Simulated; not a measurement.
# BN (P6_3/mmc): relaxation of cell and ions in Python

What cell does BN (P6_3/mmc) relax to? A script is to give a relaxation of cell and ions; the system is BN (P6_3/mmc).

The COD entry's cell or inner coordinates are ideal or old and differ from later refinements, so a difference from it is no clean test against experiment.

All numbers are computed with an electronic-structure code, driven from Python. Level of theory: DFT PBE, plane waves, PAW.

**1. The structure**

It takes space group P6_3/mmc (No. 194, hexagonal). Conventional cell: a = 2.498 Å, b = 2.498 Å, c = 6.636 Å, α = 90.00°, β = 90.00°, γ = 120.00°. Around B (site symmetry -6m2) lie 3 N at 1.44 Å. Around N (site symmetry -6m2) lie 3 B at 1.44 Å.

The script reads POSCAR_bn:

```text
BN
1.0
   2.49824000    0.00000000    0.00000000
  -1.24912000    2.16353930    0.00000000
   0.00000000    0.00000000    6.63570000
B N
2 2
Direct
   0.33333333    0.66666667    0.25000000
   0.66666667    0.33333333    0.75000000
   0.33333333    0.66666667    0.75000000
   0.66666667    0.33333333    0.25000000
```

**2. The code**

run_vcrelax.py reads:

```python
"""Variable-cell relaxation of BN."""

from pathlib import Path
import json

import dft
from ase import Atoms
from ase.io import read
from ase.neighborlist import neighbor_list
import matplotlib.pyplot as plt
import numpy as np

SETTINGS = {
    "kmesh": (7, 7, 3),
    "smearing": "Fixed",
    "fmax": 0.03,
}

def edges_and_angles(cell):
    cell = np.asarray(cell)
    a, b, c = np.linalg.norm(cell, axis=1)
    cosines = cell[1] @ cell[2] / (b * c), cell[0] @ cell[2] / (a * c), cell[0] @ cell[1] / (a * b)
    return (a, b, c, *np.degrees(np.arccos(cosines)))

atoms = read("POSCAR_bn", format="vasp")
crystal = dft.Crystal.from_ase(atoms)

# every cell quantity that the symmetry leaves free
base = (
    crystal.calculation()
    .kpoints(*SETTINGS["kmesh"])
    .occupations(SETTINGS["smearing"])
    .relax(force_tolerance=SETTINGS["fmax"], cell=True, stress_tolerance=0.1)
    .density_of_states(energy_step=0.1, nscf_kmesh_spacing=0.2)
    .band_table()
    .density()
    .electron_localization_function()
    .output_files(volumetric_format="npy")
)
out = base.run(threads=1, pin="off", events_out="events.ndjson")
with open("events.ndjson") as stream:
    events = [json.loads(line) for line in stream]
steps = [e["data"] for e in events if e["event"] == "relax_step"]
report = out.report
for s in steps:
    flag = "" if s["accepted"] else "  (rejected)"
    print("step %2d  E = %.5f eV  largest force component = %.4f eV/A%s" % (s["step"], s["lagrangian_ev"], s["allowed_force_max_ev_ang"], flag))

first, last = steps[0], steps[-1]
symbols = [site.symbol for site in out.lattice.sites]
print(f"energy gained {first['lagrangian_ev'] - last['lagrangian_ev']:.4f} eV in {len(steps) - 1} steps")
for label, vectors in (("before", first["cell_ang"]), ("after", out.lattice.cell_ang)):
    print(label, "a b c (A) {:.4f} {:.4f} {:.4f}  angles {:.2f} {:.2f} {:.2f}".format(*edges_and_angles(vectors)), f" V = {abs(np.linalg.det(vectors)):.3f} A^3")
print("final stress xx yy zz (GPa, compression positive):", np.round(np.diag(report["stress_gpa"]), 3) + 0.0)

final = Atoms(symbols, positions=last["positions_ang"], cell=out.lattice.cell_ang, pbc=True)
i, j, d = neighbor_list("ijd", final, 4.5)
print("neighbours within 1.2 times the shortest distance of each atom (A)")
for atom in range(len(final)):
    near = [m for m in np.argsort(d) if i[m] == atom]
    shell = [m for m in near if d[m] < 1.2 * d[near[0]]]
    print(f"{symbols[atom]}{atom} ({len(shell)}):", ", ".join(f"{symbols[j[m]]} {d[m]:.3f}" for m in shell))

change = np.array(last["positions_ang"]) @ np.linalg.inv(last["cell_ang"]) - np.array(first["positions_ang"]) @ np.linalg.inv(first["cell_ang"])
moved = np.linalg.norm(change @ np.array(last["cell_ang"]), axis=1)
print("displacement within the cell, strain taken out (A):", " ".join(f"{s}:{d:.3f}" for s, d in zip(symbols, moved)))

fig, (top, bottom) = plt.subplots(2, 1, sharex=True, figsize=(4.5, 4))
top.plot([s["lagrangian_ev"] - last["lagrangian_ev"] for s in steps], "o-")
top.set_ylabel("E - E(final) (eV)")
bottom.semilogy([max(s["allowed_force_max_ev_ang"], 1e-6) for s in steps], "s-")
bottom.set(xlabel="step", ylabel="largest force (eV/A)")
fig.tight_layout()
fig.savefig("relax.png", dpi=100)

energy = report["free_energy_ev"]
print("BN: {:.6f} eV = {:.6f} Ry = {:.6f} Ha".format(energy, energy / 13.605693, energy / 27.211386))
print("Fermi level {:.4f} eV, {} k-points, {} symmetry operations".format(report["fermi_energy_ev"], report["n_kpoints"], report["n_symmetry_ops"]))

dos = out.density_of_states()
energy = np.asarray(dos.energies_ev) - dos.fermi_ev
top = min(levels[-1] for levels in report["eigenvalues_ev"]) - dos.fermi_ev  # the computed bands end here
fig, ax = plt.subplots(figsize=(5, 3.2))
for spin, channel in enumerate(dos.channels):
    ax.plot(energy, (-1) ** spin * np.asarray(channel.g_bin_mean_per_ev), lw=1)
ax.axvline(0, color="k", ls=":")
ax.set(xlim=(-10, min(8, top)), xlabel="E - E_F (eV)", ylabel="states/eV", title="BN")
fig.tight_layout()
fig.savefig("dos.png", dpi=100)
print("states below E_F:", round(float(np.interp(0.0, energy, dos.spin_summed_integrated)), 3))

# ELF is 0.5 in a uniform gas and nears 1 where pairs localise
folder = Path(out.write_results("elf"))
elf = np.load(folder / "elf.npy")
peak = np.unravel_index(elf.argmax(), elf.shape)
print(f"largest ELF {elf.max():.3f} at grid fractions", np.round(np.array(peak) / elf.shape, 3))
for level in (0.2, 0.5, 0.7, 0.8, 0.9):
    print(f"share of the cell with ELF over {level}: {np.mean(elf > level):.3f}")
```

**3. What the engine is handed**

The engine receives this input:

```yaml
crystal:
  lattice:
    - [2.49824, 0.0, 0.0]
    - [-1.24912, 2.1635393, 0.0]
    - [0.0, 0.0, 6.6357]
  atoms:
    - { symbol: B, position: [0.33333333, 0.66666667, 0.25] }
    - { symbol: B, position: [0.66666667, 0.33333333, 0.75] }
    - { symbol: "N", position: [0.33333333, 0.66666667, 0.75] }
    - { symbol: "N", position: [0.66666667, 0.33333333, 0.25] }
kpoints:
  mp_grid:
    grid: [7, 7, 3]
scf:
  occupations:
    method: fixed
relax:
  f_tol: 0.03
  cell:
    stress_tol: 0.1
output:
  write_density: true
  volumetric_format: npy
  elf: true
  dos:
    de: 0.1
    nscf_kmesh:
      kspacing: 0.2
  eigenvalues: true
```

**4. Running it**

The run is started by

```bash
> python run_vcrelax.py
```

Q: Predict the main results. Wanted: free energy; moves of the relaxation; energy gained; last largest force component; relaxed conventional cell; space group at the end; highest ELF outside the cores.

As calculated:

| quantity | value |
| --- | --- |
| free energy | -1084.8603 eV (-271.2151 eV/atom) |
| moves of the relaxation | 11 |
| energy gained (ahead of the last change of basis) | 14.2 meV/atom |
| last largest force component | 0.0000 eV/Å |
| relaxed conventional cell | a = 2.512 Å, b = 2.512 Å, c = 8.181 Å, α = 90.00°, β = 90.00°, γ = 120.00° |
| space group at the end | P6_3/mmc |
| highest ELF outside the cores | 0.92, on the N–B line |

**Reading.** Measured lattice constant a of BN: 2.504 Å (a printed reference work, textbook). This calculation gives 2.512 Å (+0.3 %). Measured lattice constant c of BN: 6.6612 Å (a printed reference work, textbook). This calculation gives 8.181 Å (+22.8 %). So large a difference can come from the functional (as between layers that it hardly binds), but also from another choice of axes, another phase or a misread value. That is the cell relaxed with PBE, without thermal expansion or zero-point motion. This level has no dispersion term, which layered crystals need along their stacking axis. Over 11 moves the cell grew by 24.7 % in volume, and the space group stayed P6_3/mmc. Caveats:
- Along an axis with an odd division the mesh misses the point at one half; a gap read on a finite mesh is an upper bound on this functional's gap.
- Forces vanish by symmetry, so the ions can't move, and the end may be a saddle.
- The count of states below the Fermi level is interpolated on the energy grid.
- The zero of the levels is a convention of the potentials, so an absolute Fermi energy is no work function.
- Energies along a relaxation are free energies. Rows at an unchanged volume are solved on a plane-wave basis chosen afresh for that cell, so the energy jumps there and such rows are no steps of the walk.
- Of the deposited cell: the entry's cell lengths or inner coordinates differ somewhat from later room-temperature determinations.
- The structure is layered, and without a dispersion term the spacing of the layers is poorly determined.
- The crystal has a gap of about 4.71 eV on the mesh; bins of finite width blur the band edges.
- No functional is typed, so the default, PBE, holds.
- The fields are valence quantities on the plane-wave grid; their values near the nuclei depend on the potentials.
- The density of states is complete only as far up as bands were computed.

**Sources of the measured values.**

Q: Is the gap direct or indirect, and at what energy does it appear?

A: In bulk crystals it is indirect. Photoluminescence at 8 K from crystals grown at high pressure and temperature shows phonon-assisted lines at 5.76, 5.79, 5.86 and 5.89 eV, which the authors take as proof of an indirect gap [3]. Reflectance of a bulk crystal at 10 K has a maximum at 6.1 eV, assigned to direct excitons [6]. A film laid down on sapphire by pulsed laser deposition absorbs most strongly near 214 nm at room temperature, and a Tauc plot was read as a direct gap of about 5.95 eV [8]. That reading is doubtful as a band gap, since the Tauc construction assumes band-to-band absorption without excitonic effects and the edge here is strongly excitonic. An exciton lies below the quasiparticle gap of its own kind, direct or indirect, by its binding energy, some tenths of an eV, and the phonon-assisted lines lie lower still by the energy of the emitted phonon.

Q: How wide are the valence bands?

A: Angle-resolved photoemission at 25 K, on a bulk-like flake exfoliated onto Nb-doped TiO₂, gives 6.8 eV for the π band and 19.4 eV for the π and σ bands together [5].

Q: What are the zone-centre phonon frequencies?

A: The high-frequency in-plane E₂g Raman mode lies at 1366.6 ± 0.2 cm⁻¹ as a mean over six bulk crystals [1], and at 1365.46 ± 0.04 cm⁻¹ in a floating-zone crystal of natural isotopic composition at 295 K [2]. The difference of 1.1 cm⁻¹ exceeds both stated errors and may come from spectrometer calibration. The interlayer shear mode of the same floating-zone crystal is at 51.78 ± 0.09 cm⁻¹ [2]. The infrared-active in-plane E₁u TO mode, fitted to room-temperature reflectance of three epitaxial films on sapphire between 8 and 60 nm thick, falls between 1367.15 and 1368.66 cm⁻¹ [7]; strain may contribute to this spread.

Q: How strongly do the layers bind?

A: Force microscopy on small mesas in ambient air at room temperature gives a cohesion energy of 0.326 ± 0.026 J/m² when the layers are pulled apart and 0.372 ± 0.015 J/m² when they are sheared [4]. The authors suggest that a little friction raises the shear result [4]. The first value is therefore the better one to set beside a calculated interlayer binding energy.

Q: What does pressure do?

A: Earlier work quoted in [3] found that the absorption edge moves down by 36 ± 1 meV/GPa up to 2.3 GPa. Other earlier measurements, also quoted there, show the high- and low-frequency E₂g modes rising by about 4 and 5 cm⁻¹/GPa between 0 and 11 GPa, and place the change to wurtzite BN near 13 GPa [3]. That pressure probably marks a kinetic onset on compression, so it is not a test of the enthalpy crossing between the two phases.

Sources

[1] "Raman Signature and Phonon Dispersion of Atomically Thin Boron Nitride" (2020, arXiv:2008.01656)
[2] "Growth of hexagonal BN crystals by traveling-solvent floating zone" (2024, arXiv:2412.17195)
[3] "Spontaneous emission of color centers at 4eV in hexagonal boron nitride under hydrostatic pressure" (2019, arXiv:1905.07985)
[4] "Direct measurements of interfacial adhesion in 2D materials and van der Waals heterostructures in ambient air" (2020, doi:10.1038/s41467-020-19411-7)
[5] "Electronic Structure of Exfoliated and Epitaxial Hexagonal Boron Nitride" (2018, arXiv:1807.11252)
[6] "Direct band-gap crossover in epitaxial monolayer boron nitride" (2019, doi:10.1038/s41467-019-10610-5)
[7] "Temperature induced giant shift of phonon energy in epitaxial boron nitride layers" (2022, arXiv:2204.12905)
[8] "Unidirectional domain growth of hexagonal boron nitride thin films" (2022, arXiv:2208.09469)

From a printed reference work, textbook, for a bulk crystal of BN: lattice constant a 2.504 Å; lattice constant c 6.6612 Å.

Of two timed runs behind this (inputs of 4 atoms), the shorter needed 14 s of wall time and the longer 16 s, on one thread of Arm Neoverse V1. The hosts were shared with other jobs. The program was a development build.
